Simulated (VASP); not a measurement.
# GdRh (Pm-3m) in VASP: reference runs, part 2 of 2

VASP 6.6.1. The steps go on from the part before.

**6. Equation of state, PBE, collinear spin, ferromagnetic start, 19.86 Å³/atom (volume scaled by 0.98)**

Contents of INCAR:

```
SYSTEM = GdRh
PREC     = Accurate       ! precision mode
ENCUT    = 520            ! plane-wave cutoff, eV
EDIFF    = 1E-7           ! SCF threshold, eV
ISMEAR   = -1             ! smearing method
SIGMA    = 0.05           ! smearing width, eV
LREAL    = .False.        ! projectors in reciprocal space
LASPH    = .True.         ! aspherical terms in the spheres
NELM     = 150            ! most SCF steps
ALGO     = Normal         ! electronic algorithm
ISIF     = 2              ! what is computed and relaxed
LWAVE    = .False.        ! write WAVECAR
LCHARG   = .False.        ! write CHGCAR
ISPIN    = 2              ! spin polarisation
MAGMOM   = 7 0.6          ! initial moments
LORBIT   = 11             ! projections on sites
LMAXMIX  = 6              ! l up to which the mixer works
GGA      = PE             ! functional
NBANDS   = 28             ! bands
```

Contents of KPOINTS:

```
Automatic mesh
0
Gamma
  8 8 8
  0 0 0
```

Contents of POSCAR:

```
GdRh
1.0
    3.4119456141      0.0000000000      0.0000000000
    0.0000000000      3.4119456141      0.0000000000
    0.0000000000      0.0000000000      3.4119456141
Gd Rh
1 1
Direct
    0.0000000000      0.0000000000      0.0000000000
    0.5000000000      0.5000000000      0.5000000000
```

Potentials or basis: VASP PAW PBE potentials, release 64 (Gd, Rh_pv).

Run with:

```
> cat potpaw_PBE.64/Gd/POTCAR potpaw_PBE.64/Rh_pv/POTCAR > POTCAR
> mpirun -np 1 vasp_std > vasp.out
```

It took 1.9 min on 1 thread of Intel Xeon Platinum 8488C (Sapphire Rapids), shared host; peak memory 0.23 GiB.

Results (log left out):

| Quantity | Value |
| --- | --- |
| Free energy | -20.4456 eV |
| Pressure | 5.2 GPa |
| Band gap on the k mesh | none (metal or under the smearing width) |
| Net moment | 7.01 μB per cell |
| Site moments | Gd +6.81; Rh -0.12 μB |
| Valence electrons inside the program's atomic spheres | Gd 15.28; Rh 13.87 |

Caveat: spin-orbit coupling is left out, which moves the levels of the heavy elements; without U or exact exchange the f levels are misplaced, which can shift volumes.

**7. Equation of state, PBE, collinear spin, ferromagnetic start, 20.67 Å³/atom (volume scaled by 1.02)**

Contents of INCAR:

```
SYSTEM = GdRh
ALGO     = Normal         ! electronic algorithm
EDIFF    = 1E-7           ! SCF threshold, eV
ENCUT    = 520            ! plane-wave cutoff, eV
GGA      = PE             ! functional
ISIF     = 2              ! what is computed and relaxed
ISMEAR   = -1             ! smearing method
ISPIN    = 2              ! spin polarisation
LASPH    = .True.         ! aspherical terms in the spheres
LCHARG   = .False.        ! write CHGCAR
LMAXMIX  = 6              ! l up to which the mixer works
LORBIT   = 11             ! projections on sites
LREAL    = .False.        ! projectors in reciprocal space
LWAVE    = .False.        ! write WAVECAR
MAGMOM   = 7 0.6          ! initial moments
NBANDS   = 28             ! bands
NELM     = 120            ! most SCF steps
PREC     = Accurate       ! precision mode
SIGMA    = 0.05           ! smearing width, eV
```

Contents of KPOINTS:

```
k-points
0
Gamma
  8 8 8
  0 0 0
```

Contents of POSCAR:

```
GdRh
1.0
    3.4577490073      0.0000000000      0.0000000000
    0.0000000000      3.4577490073      0.0000000000
    0.0000000000      0.0000000000      3.4577490073
Gd Rh
1 1
Direct
    0.0000000000      0.0000000000      0.0000000000
    0.5000000000      0.5000000000      0.5000000000
```

Run with:

```
> cat potpaw_PBE.64/Gd/POTCAR potpaw_PBE.64/Rh_pv/POTCAR > POTCAR
> mpirun -np 1 vasp_std > vasp.out
```

Wall time 1.8 min (1 thread of Intel Xeon Platinum 8488C (Sapphire Rapids), shared host); peak memory 0.23 GiB.

It converged, with:

```yaml
Free_energy: -20.4756 eV
Pressure: 0.6 GPa
Band_gap_on_the_k_mesh: none (metal or under the smearing width)
Net_moment: 6.99 μB per cell
Site_moments: Gd +6.81; Rh -0.13 μB
Valence_electrons_inside_the_program's_atomic_spheres: Gd 15.25; Rh 13.83
```

Caveat: spin-orbit coupling is left out, which moves the levels of the heavy elements; without U or exact exchange the f levels are misplaced, which can shift volumes.

**8. Equation of state, PBE, collinear spin, ferromagnetic start, 21.08 Å³/atom (volume scaled by 1.04)**

Contents of INCAR:

```
PREC     = Accurate       # precision mode
ENCUT    = 520            # plane-wave cutoff, eV
EDIFF    = 1E-7           # SCF threshold, eV
ISMEAR   = -1             # smearing method
SIGMA    = 0.05           # smearing width, eV
LREAL    = F              # projectors in reciprocal space
LASPH    = T              # aspherical terms in the spheres
NELM     = 100            # most SCF steps
ALGO     = Normal         # electronic algorithm
ISIF     = 2              # what is computed and relaxed
LWAVE    = F              # write WAVECAR
LCHARG   = F              # write CHGCAR
ISPIN    = 2              # spin polarisation
MAGMOM   = 7 0.6          # initial moments
LORBIT   = 11             # projections on sites
LMAXMIX  = 6              # l up to which the mixer works
GGA      = PE             # functional
NBANDS   = 28             # bands
```

Contents of KPOINTS:

```
regular mesh
0
Gamma
  8 8 8
```

Contents of POSCAR:

```
GdRh
1.0
    3.4802025521      0.0000000000      0.0000000000
    0.0000000000      3.4802025521      0.0000000000
    0.0000000000      0.0000000000      3.4802025521
Gd Rh
1 1
Direct
    0.0000000000      0.0000000000      0.0000000000
    0.5000000000      0.5000000000      0.5000000000
```

Run with:

```
> cat potpaw_PBE.64/Gd/POTCAR potpaw_PBE.64/Rh_pv/POTCAR > POTCAR
> mpirun -np 1 vasp_std > vasp.out
```

Wall time 2 min (1 thread of Intel Xeon Platinum 8488C (Sapphire Rapids), shared host); peak memory 0.23 GiB.

Results (log left out):

```yaml
Free_energy: -20.4744 eV
Pressure: -1.3 GPa
Band_gap_on_the_k_mesh: none (metal or under the smearing width)
Net_moment: 6.99 μB per cell
Site_moments: Gd +6.81; Rh -0.13 μB
Valence_electrons_inside_the_program's_atomic_spheres: Gd 15.23; Rh 13.81
```

Caveat: spin-orbit coupling is left out, which moves the levels of the heavy elements; without U or exact exchange the f levels are misplaced, which can shift volumes.

**9. Equation of state, PBE, collinear spin, ferromagnetic start, 21.48 Å³/atom (volume scaled by 1.06)**

Contents of INCAR:

```
  ALGO = Normal
  EDIFF = 1E-7
  ENCUT = 520
  GGA = PE
  ISIF = 2
  ISMEAR = -1
  ISPIN = 2
  LASPH = True
  LCHARG = False
  LMAXMIX = 6
  LORBIT = 11
  LREAL = False
  LWAVE = False
  MAGMOM = 7 0.6
  NBANDS = 28
  NELM = 100
  PREC = Accurate
  SIGMA = 0.05
```

Contents of KPOINTS:

```
k-points
0
Gamma
  8 8 8
```

Contents of POSCAR:

```
GdRh
1.0
    3.5023700450      0.0000000000      0.0000000000
    0.0000000000      3.5023700450      0.0000000000
    0.0000000000      0.0000000000      3.5023700450
Gd Rh
1 1
Direct
    0.0000000000      0.0000000000      0.0000000000
    0.5000000000      0.5000000000      0.5000000000
```

Potentials or basis: VASP PAW PBE potentials, release 64 (Gd, Rh_pv).

Run with:

```
> cat potpaw_PBE.64/Gd/POTCAR potpaw_PBE.64/Rh_pv/POTCAR > POTCAR
> mpirun -np 1 vasp_std > vasp.out
```

Wall time 2.1 min (1 thread of Intel Xeon Platinum 8488C (Sapphire Rapids), shared host); peak memory 0.23 GiB.

The run converged. Its results:

```
Free energy                                           : -20.4637 eV
Pressure                                              : -3.1 GPa
Band gap on the k mesh                                : none (metal or under the smearing width)
Net moment                                            : 6.98 μB per cell
Site moments                                          : Gd +6.81; Rh -0.14 μB
Valence electrons inside the program's atomic spheres : Gd 15.22; Rh 13.79
```

Caveat: spin-orbit coupling is left out, which moves the levels of the heavy elements; without U or exact exchange the f levels are misplaced, which can shift volumes.

**10. Equation of state, PBE, collinear spin, ferromagnetic start**

No new run: the results of the series are fitted here.

What came out:

* Equilibrium volume: 20.82 Å³/atom
* Bulk modulus: 102 GPa
* Pressure derivative of the bulk modulus: 4.4

Energy against volume, from the lowest point:
| volume (Å³/atom) | energy (meV/atom) |
| --- | --- |
| 19.049 | 55.93 |
| 19.455 | 31.87 |
| 19.860 | 15.01 |
| 20.265 | 4.59 |
| 20.670 | 0.00 |
| 21.076 | 0.63 |
| 21.481 | 5.96 |

Caveat: spin-orbit coupling is left out, which moves the levels of the heavy elements; without U or exact exchange the f levels are misplaced, which can shift volumes. The state reached can hang on the start; a lower one may exist.

**11. Overview**

```tsv
task	cell	gap on the mesh (eV)	pressure (GPa)	moment (μB)
single point	as given	none	2.8	7.00
single point	atoms moved at random, drawn with an rms of 0.05 Å	none	2.9	7.00
equation of state	as given	-	-	-
```

Alike in all rows: level PBE; potentials or basis VASP PAW PBE potentials, release 64 (Gd, Rh_pv); spin collinear, ferromagnetic start; k mesh 8 × 8 × 8; cutoff (eV) 520; smearing fermi-dirac 0.05 eV.

Caveats: spin-orbit coupling is left out, which moves the levels of the heavy elements; without U or exact exchange the f levels are misplaced, which can shift volumes.

Absolute energies hang on the potentials; compare differences alone.
